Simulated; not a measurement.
## Calculation log, ZnO (P6_3mc) (elastic constants by finite strains)

Computed with r²SCAN, all-electron LAPW, scalar-relativistic; not a measurement.

Cell and atoms were relaxed beforehand by PAW with this functional.

Command:

```sh
dft run input.yaml --threads 2 --pin off --max-ram 5120MiB --backend cpu --events-out ev --progress --plain --runs-dir out
```

input.yaml:

```yaml
crystal:
  lattice:
    - [3.23519511657, 0.0, 0.0]
    - [-1.61759755829, 2.80176115715, 0.0]
    - [0.0, 0.0, 5.21143157415]
  atoms:
    - { symbol: Zn, position: [0.333333333333, 0.666666666667, 0.499693011855] }
    - { symbol: Zn, position: [0.666666666667, 0.333333333333, -0.000306988145] }
    - { symbol: O, position: [0.666666666667, 0.333333333333, 0.379316988145] }
    - { symbol: O, position: [0.333333333333, 0.666666666667, 0.879316988145] }
kpoints:
  mp_grid: { grid: [8, 8, 4] }
scf:
  occupations: { method: fixed }
hamiltonian:
  xc: r2scan
  pseudopotentials: { kind: all_electron, lapw: { basis_error: 0.0005 } }
elastic:
  mode: relaxed_ion
  stencil: two_point
  amplitude: 0.003
```

Output (shortened where marked):

```
Warning: RAYON_NUM_THREADS=2 ignored (pool sized by the plan → 2); use --threads N
LAPW: plane waves up to 11.403 Å⁻¹, error target 5.0e-4 eV per atom; small_component_spin mean_spin; O in spheres of 0.857 Å, 8 of its electrons in bands, Dirac shells []; Zn in spheres of 1.054 Å, 20 of its electrons in bands, ...
Engine: dft, aarch64-unknown-linux-gnu
Pseudopotentials: kind: all_electron
Pseudopotential: Zn, LAPW, valence charge 20, lapw/all_electron/scalar/gaussian/Zn, Koelling and Harmon's equation, gaussian nucleus
Pseudopotential: O, LAPW, valence charge 8, lapw/all_electron/scalar/gaussian/O, Koelling and Harmon's equation, gaussian nucleus
Functional definition: r2SCAN
  parameter k0 = 0.174
  parameter k1 = 0.065
  parameter a1 = 4.9479
  exchange = r2scan_x(k0 = k0, k1 = k1, a1 = a1)
  correlation = r2scan_c
davidson cushion auto → on  (no smearing: the cushion is to keep the highest requested band from converging to the state above it; pin scf.eigensolver.cushion to override)
Crystal: 4 atoms, lattice volume = 47.238 Å³
Basis set: ecut = 495.3883093600228 eV, 1165 PW (Γ), exchange–correlation at level 3
Bands: 34, of which v1, the nominal top of the filled ones, is band 28 counted from 1 (27 counted from 0)
Symmetry: 12 space group operations
Space group: P63mc (ITA 186), of the structure as read, at distance tolerance 3.6e-5 Å
k-points: 30 of 256 (time reversal used)
Non-local potential: Zn, projectors of the file, none
Non-local potential: O, projectors of the file, none
Initial density: superposition of atomic densities (chi_scale 0.1, normalization cell, long waves kept (reshape's long-wave potential 0.00 eV rms))
Initial wavefunctions: plane waves of lowest kinetic energy (no species holds an atomic orbital)
Functional: x = r2scan, c = r2scan; τ floored in thin density (d = 2e-4 eV/Å³)
iter 1 solved again at ethr=1.34e-2 eV; its pass at ethr=1.00e-1 eV (dr2=7.53e0 eV) is discarded
SCF iter   1: F=—  HF=-101865.750579 eV  |F-HF|=—  |Δ(HF+E_count)|=         —  Δρ=1.15e-1  dr2=7.53e0  dr2_τ=2.31e0  ethr=1.34e-2  ⟨swp⟩=2.0  Hψ=6542  notcnv=0
preconditioner: auto → Resta (q_TF=auto, 2.807 Å⁻¹)  ε∞=5.6  [insulator: Δε(μ)=2.133 eV  Ē_g=15.145 eV  n_scr=22 (ndim 8)  ℏωp=32.4 eV  f_vac=0.037  ε∞_Penn≈5.6]
iter 2 solved again at ethr=7.48e-4 eV; its pass at ethr=1.34e-2 eV (dr2=4.19e-1 eV) is discarded
SCF iter   2: F=—  HF=-101862.847083 eV  |F-HF|=—  |Δ(HF+E_count)|=    2.90e0  Δρ=2.78e-2  dr2=4.18e-1  dr2_τ=8.64e-1  ethr=7.48e-4  ⟨swp⟩=2.0  Hψ=5313  notcnv=0
SCF iter   3: F=—  HF=-101862.943653 eV  |F-HF|=—  |Δ(HF+E_count)|=         —  Δρ=2.56e-2  dr2=4.29e-1  dr2_τ=6.54e-2  ethr=7.46e-4  ⟨swp⟩=2.0  Hψ=3090  notcnv=0
the basis was enlarged: its passes take 1.9 MiB over the memory plan, 2 of 2 planned eigensolver slots
SCF iter   4: F=—  HF=-101863.041564 eV  |F-HF|=—  |Δ(HF+E_count)|=   9.79e-2  Δρ=8.41e-3  dr2=3.64e-2  dr2_τ=1.71e0  ethr=7.46e-4  ⟨swp⟩=2.1  Hψ=3034  notcnv=0
SCF iter   5: F=—  HF=-101862.964788 eV  |F-HF|=—  |Δ(HF+E_count)|=   7.68e-2  Δρ=3.63e-3  dr2=3.15e-3  dr2_τ=7.65e-2  ethr=6.49e-5  ⟨swp⟩=3.0  Hψ=3292  notcnv=0
[... 133 lines left out ...]
Internal energy: -101862.963512 eV  (E = F + TS)
E sigma→0 (E₀):  -101862.963512 eV
Fermi energy:    8.823504 eV
--- Per-component energies (eV) ---
  E_band       = -3217.468154
  E_kinetic    = 103650.542937
  E_xc         = -4391.525772
  E_electrostatic = -201121.980677  (all electrons and nuclei)
  E_smearing   = -0.000000  (= −TS)
  E_closure    = 0.000000  (closes the sum)
  Σ components = -101862.963512   (vs F -101862.963512, Δ=0.00e0)
  Basis errors (estimates in eV, not in F): energy 2.8e-4 per atom: plane waves 2.6e-4 (1.5e-4 summed), levels above the bands 0.0e0, relativity 2.5e-8, radial functions 2.4e-5, core shells 3.7e-9; eigenvalues (radial functions ...
--- Forces (eV/Å), atoms counted from 1 ---
  atom   1  Zn     0.00000000    -0.00000000     0.00000014
  atom   2  Zn    -0.00000000     0.00000000     0.00000014
  atom   3  O     -0.00000000     0.00000000    -0.00000014
  atom   4  O      0.00000000    -0.00000000    -0.00000014
  max |Σ_I F_I| component: 7.59e-9 eV/Å
--- Stress (GPa, compression-positive) ---
        0.006121      -0.000000       0.000000
       -0.000000       0.006121       0.000000
        0.000000       0.000000      -0.000409
  P = ⅓ Tr σ = 0.0039 GPa (0.039 kbar)
--- Elastic constants: 3 strain directions × 2 members + reference (group order 12) ---
  dense FFT box of the reference and of every strained cell: 24×24×40
  strains applied: 11, 33, 23; error gains: componentwise 1.00 (the most a stress slope's error grows in a printed constant), spectral 1.41 (1 for all six strains in a standard setting)
  reference relaxed by the batch: 3 steps; max|allowed force component| 2.02e-4 eV/Å at the deck's positions, 9.50e-8 at the last accepted step, 1.53e-7 by the solve of record
  largest displacement 1.5e-5 Å; the constants are those of the deck's cell at these positions:
  atoms:
    - { symbol: Zn, position: [0.3333333333333334, 0.666666666666667, 0.4996901056857271] }
    - { symbol: Zn, position: [0.6666666666666669, 0.3333333333333334, -0.000309894314272901] }
    - { symbol: O, position: [0.6666666666666669, 0.3333333333333334, 0.3793198943142729] }
    - { symbol: O, position: [0.3333333333333334, 0.666666666666667, 0.8793198943142728] }
  C = ∂σ_k/∂η_j (tension-positive GPa; Voigt order 11 22 33 23 13 12):
       210.142    128.629    113.003     -0.000      0.000      0.000
       128.629    210.142    113.003     -0.000      0.000      0.000
       112.994    112.994    221.313      0.000     -0.000     -0.000
         0.000     -0.000      0.000     38.239      0.000     -0.000
         0.000     -0.000      0.000     -0.000     38.239     -0.000
        -0.000     -0.000     -0.000     -0.000     -0.000     40.756
  reference stress σ⁰ (GPa):     -0.006     -0.006      0.000     -0.000     -0.000      0.000
  no Pulay correction (none for the plane-wave cutoff is built on LAPW): the batch's stresses and constants are at fixed plane waves
  C* (energy form; C + prestress term) asymmetry max|C*_kj − C*_jk| = 1.814e-3 GPa — a small one proves nothing (zero by symmetry where the batch's group is 432, −43m or m−3m); a large one is finite-difference/SCF noise where ...
  moduli (Voigt/Reuss/Hill, GPa): K = 150.09/150.08/150.09   G = 42.58/41.81/42.19   E = 115.74   ν = 0.371
  mechanically stable: yes (min eigenvalue of sym C = 38.24 GPa)
  where every solve meets its electron count the energy-path curvature estimates C_jj along a normal strain and C_jj − ¼(σ⁰_aa + σ⁰_bb) along a shear (ab), closely only under elastic.basis: deformed
  strain η (Voigt 11):  stress-route row diagonal C_11 = 210.14 GPa, energy-path curvature d²(F+E_count)/dδ²/Ω₀ = 210.14 GPa
         δ    σ_11 (GPa)             F (eV)   n_scf  n_hpsi   n_pw
    -3.000e-3      -0.6385     -101862.9632272       9   65334   1196   relax 5 steps, max|allowed force component| 8.31e-6 eV/Å
     3.000e-3       0.6223     -101862.9632398       8   58849   1196   relax 4 steps, max|allowed force component| 2.90e-5 eV/Å
  strain η (Voigt 33):  stress-route row diagonal C_33 = 221.31 GPa, energy-path curvature d²(F+E_count)/dδ²/Ω₀ = 221.32 GPa
         δ    σ_33 (GPa)             F (eV)   n_scf  n_hpsi   n_pw
    -3.000e-3      -0.6633     -101862.9632189      10   34203   1196   relax 3 steps, max|allowed force component| 8.29e-6 eV/Å
     3.000e-3       0.6646     -101862.9632185       9   31114   1196   relax 3 steps, max|allowed force component| 1.06e-5 eV/Å
  strain η (Voigt 23):  stress-route row diagonal C_44 = 38.24 GPa, energy-path curvature d²(F+E_count)/dδ²/Ω₀ = 38.24 GPa
         δ    σ_23 (GPa)             F (eV)   n_scf  n_hpsi   n_pw
    -3.000e-3      -0.1147     -101862.9634616      10   88927   1196   relax 4 steps, max|allowed force component| 2.99e-5 eV/Å
     3.000e-3       0.1147     -101862.9634616      10   88924   1196   relax 4 steps, max|allowed force component| 1.12e-5 eV/Å
```

Self-consistency was reached.

Strained cells:

Elastic constants of a crystal by Kohn-Sham DFT: slopes of the stress over finite engineering strains of the given cell, Voigt indices, Cartesian axes as in the input; stress of each strained cell less that at rest, tension positive.

```csv
strain component,strain,stress xx (GPa),stress yy (GPa),stress zz (GPa),stress yz (GPa),stress xz (GPa),stress xy (GPa),relaxation steps
xx,-0.003,-0.6324,-0.3889,-0.3417,0,0,0,5
xx,0.003,0.6284,0.3829,0.3362,0,0,0,4
zz,-0.003,-0.343,-0.343,-0.6637,0,0,0,3
zz,0.003,0.335,0.335,0.6642,0,0,0,3
yz,-0.003,0.0001,0.0008,0,-0.1147,0,0,4
yz,0.003,0.0001,0.0008,0,0.1147,0,0,4
```

Elastic moduli:

Hill averages of a grain aggregate, Debye temperature from the mean sound speed over directions.

| Property | Result |
| --- | --- |
| Bulk modulus | 150.1 GPa |
| Shear modulus | 42.19 GPa |
| Young modulus | 115.7 GPa |
| Poisson ratio | 0.3715 |
| Bulk over shear modulus | 3.557 |
| Elastic anisotropy index | 0.0921 |
| Least young modulus | 107.6 GPa |
| Largest young modulus | 145.9 GPa |
| Longitudinal sound speed | 6005 m/s |
| Transverse sound speed | 2716 m/s |
| Elastic debye temperature | 399.7 K |
| Linear compressibility (x, y, z) | 2.191, 2.191, 2.281 1/TPa |

**Elastic constants**

```
Pressure at rest         : 0.004 GPa
Least elastic eigenvalue : 38.24 GPa
Elastically stable       : yes
```

| index | elastic (GPa) |
| --- | --- |
| 11 | 210.1 |
| 12 | 128.6 |
| 13 | 113 |
| 33 | 221.3 |
| 44 | 38.24 |

Known limits: constants at zero field, no piezoelectric stiffening.

Time and hardware: 27 min on 2 threads of Arm Neoverse V2 (shared host), peak memory 0.84 GiB.
